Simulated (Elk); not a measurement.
## N K-edge absorption of TbN

```
CELL_PARAMETERS angstrom
0.00000 2.46268 2.46268
2.46268 0.00000 2.46268
2.46268 2.46268 0.00000
ATOMIC_POSITIONS crystal
Tb 0.50000 0.50000 0.50000
N 0.00000 0.00000 0.00000
```

Atom numbers follow the list: Tb1, N2.

The cell is the one relaxed in the Materials Project (mp-2117), not relaxed further here; entries there can be hypothetical.

Semilocal functionals without a Hubbard term describe localised f shells poorly; where the shell is localised, the real material differs.

Runs of this kind can end on a higher state of the open shell or of the magnetic order, so this needn't be the ground state of the method.

No spin–orbit coupling, which matters for the heavy atoms here.

Method: Elk 11.2.3 with local patches, DFT, PBE, all-electron APW+lo, Dirac cores, scalar-relativistic bands.

Numerical set-up: a Γ-centred 10×10×10 k mesh, Fermi–Dirac smearing of 0.272 eV, R·Kmax = 8 on the mean sphere radius, lmax = 10, spin-polarised from start moments Tb1 up, ending with a cell moment of 6.05 μB; no run of a second program bears this one out, and levels, gaps and moments can depend on Elk's basis and start.

The N 1s shell is put among the bands by a local orbital, and Im ε is summed over dipole transitions between independent particles: no core hole and no many-body shifts, Lorentzian width 0.27 eV, then smoothed by a Gaussian of σ = 0.45 eV. The mean is that of the xx, yy and zz components. Energies count from the threshold (the core level to the lowest empty state), 376 eV on the Kohn–Sham scale; measured edges lie higher. Heights depend on the basis, and the smearing of the occupations adds weight just under the threshold. Peak positions grow less certain, by 1 to 2 eV, past some 12 eV over an onset, and fine ripples come from the finite k mesh.

Intensity scaled to 100 at the maximum of the mean:

| E − threshold (eV) | mean |
| --- | --- |
| -1.5 | 3 |
| -0.8 | 5 |
| -0.2 | 9 |
| 0.4 | 20 |
| 1.1 | 30 |
| 1.7 | 31 |
| 2.3 | 35 |
| 3.0 | 42 |
| 3.6 | 50 |
| 4.3 | 62 |
| 4.9 | 77 |
| 5.5 | 86 |
| 6.2 | 80 |
| 6.8 | 68 |
| 7.4 | 61 |
| 8.1 | 59 |
| 8.7 | 67 |
| 9.3 | 86 |
| 10.0 | 100 |
| 10.6 | 89 |
| 11.2 | 74 |
| 11.9 | 69 |
| 12.5 | 58 |
| 13.1 | 41 |
| 13.8 | 30 |
| 14.4 | 27 |
| 15.0 | 29 |
| 15.7 | 32 |
| 16.3 | 33 |
| 16.9 | 24 |
| 17.6 | 13 |

Q: List the distinct peaks of the mean spectrum (prominence of 5 units or more within this range), on the full energy grid.

A: 5.5 eV (86), 10.0 eV (100), 16.2 eV (34).

Cost: the Elk run behind this (2 atoms in its input) took 8.2 min (wall time) on one thread (processor not recorded). Launch command: `OMP_NUM_THREADS=1 elk`.
